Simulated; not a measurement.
The system is CsCdF3.

```
Cs Cd F
1.0
     4.48681    0.00000    0.00000
     0.00000    4.48681    0.00000
     0.00000    0.00000    4.48681
Cs Cd F
1 1 3
Direct
  0.00000 0.00000 0.00000
  0.50000 0.50000 0.50000
  0.50000 0.50000 0.00000
  0.50000 0.00000 0.50000
  0.00000 0.50000 0.50000
```

The cell is a database's computed one.

| Item | Value |
| --- | --- |
| Program | unnamed code |
| Task | relaxation of cell and atoms |
| Functional | PBE |
| Potentials or basis | built-in PAW |
| Cutoff | 420 eV (not typed: the program's choice for these potentials) |
| k mesh | 6 × 6 × 6 |
| Occupations | fermi-dirac, width 0.05 eV |
| Spin | no spin polarisation |

At the start: volume 18.07 Å³/atom.

**Question.** How do energy, volume and symmetry change on relaxing?

**Answer.** It ends after 6 steps and the volume is 18.88 Å³/atom (+4.5 %); space group Pm-3m (No. 221, to 0.05 Å).

Step by step:
```
step  energy change (eV)  largest force (eV/Å)  volume (Å³)
   1              0.0000                0.0000        90.33
   2             -0.0194                0.0000        94.21
   3             -0.0199                0.0000        94.02
   4             -0.0325                0.0000        94.02
   5             -0.0318                0.0000        94.39
   6             -0.0326                0.0000        94.39
```

Final structure:
```cif
data_structure
_symmetry_space_group_name_H-M 'P 1'
_symmetry_Int_Tables_number 1
_cell_length_a 4.5532
_cell_length_b 4.5532
_cell_length_c 4.5532
_cell_angle_alpha 90.000
_cell_angle_beta 90.000
_cell_angle_gamma 90.000
_cell_volume 94.39
loop_
_atom_site_label
_atom_site_type_symbol
_atom_site_fract_x
_atom_site_fract_y
_atom_site_fract_z
_atom_site_occupancy
Cs1 Cs 0.00000 0.00000 0.00000 1
Cd1 Cd 0.50000 0.50000 0.50000 1
F1 F 0.50000 0.50000 0.00000 1
F2 F 0.50000 0.00000 0.50000 1
F3 F 0.00000 0.50000 0.50000 1
```

Caveat: the plane-wave basis is chosen anew once the cell has moved, so the energies of steps on either side of that aren't comparable; the pressure holds a Pulay correction of +0.4 GPa for the finite cutoff.

Time and hardware: the PBE cell relaxation behind this (5 atoms in its input) took 12 s (wall time) on 2 threads of Arm Neoverse V1, with a peak memory of 0.4 GiB. Launch command: `dft run input.yaml --threads 2 --pin off --max-ram 5632MiB --backend cpu --events-out ev --progress --plain --runs-dir out`. The host was shared with other jobs. The program was a development build.
